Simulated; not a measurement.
Polymorphs of Ni3C

Level of theory: DFT PBE, scalar-relativistic, plane waves, PAW. All cells share a 420 eV cutoff and Γ-centred k meshes spaced at most 0.3 Å⁻¹ (0.19 for metals, 2π included).

Temperature and zero-point effects are left out. Larger cells and other orderings weren't all tried, so the list isn't exhaustive. The k mesh leaves about 4 meV/atom of noise in metals. Magnetic atoms first started from parallel or listed moments, and other orders weren't tried. A dash marks a run without spin. The functional can misorder magnetic and non-magnetic phases.

```csv
#,started from,space group,atoms,V (Å³/atom),ΔE (meV/atom),gap on mesh (eV),net m per atom / largest site m (μB)
1,database cell,R-3c (No. 167),8,9.9,0,0.00,-
2,Cu3Au (L1_2) type,Pm-3m (No. 221),4,9.5,803,0.00,0.09 / 0.13
3,BiF3 (D0_3) type,Fm-3m (No. 225),4,9.5,879,0.00,0.00 / 0.00
```

The lowest structure: Space group R-3c (No. 167), trigonal, a = 4.595 Å, c = 12.986 Å. Ni has 2 C at 1.88 Å; around C lie 6 Ni at 1.88 Å. Its energy against the elements is 0.06 eV/atom, so it is unstable even against them. The zero of energy is the lowest elemental structures computed at the same level; no fitted shifts are applied.

```cif
data_structure
_symmetry_space_group_name_H-M 'R-3c:H'
_symmetry_Int_Tables_number 167
_cell_length_a 4.5949
_cell_length_b 4.5949
_cell_length_c 12.9855
_cell_angle_alpha 90.000
_cell_angle_beta 90.000
_cell_angle_gamma 120.000
_cell_volume 237.44
loop_
_atom_site_label
_atom_site_type_symbol
_atom_site_symmetry_multiplicity
_atom_site_Wyckoff_symbol
_atom_site_fract_x
_atom_site_fract_y
_atom_site_fract_z
_atom_site_occupancy
Ni1 Ni 18 e 0.32946 0.00000 0.25000 1
C1 C 6 b 0.66667 0.33333 0.33333 1
```

The second: Space group Pm-3m (No. 221), cubic, a = 3.364 Å. Around Ni lie 4 C at 2.38 Å and 8 Ni at 2.38 Å; around C lie 12 Ni at 2.38 Å.

Run times: 7 of the runs behind this needed 2.5 s to 6.5 min of wall time each (median 62 s), on one thread of various AMD EPYC, Arm Neoverse and Intel Xeon processors (where recorded). Launch command of the longest: `dft run input.yaml --threads 1 --pin off --max-ram 2560MiB --backend cpu --events-out ev --progress --plain --runs-dir out`. Some hosts were shared, so the times are rough. The program was a development build.
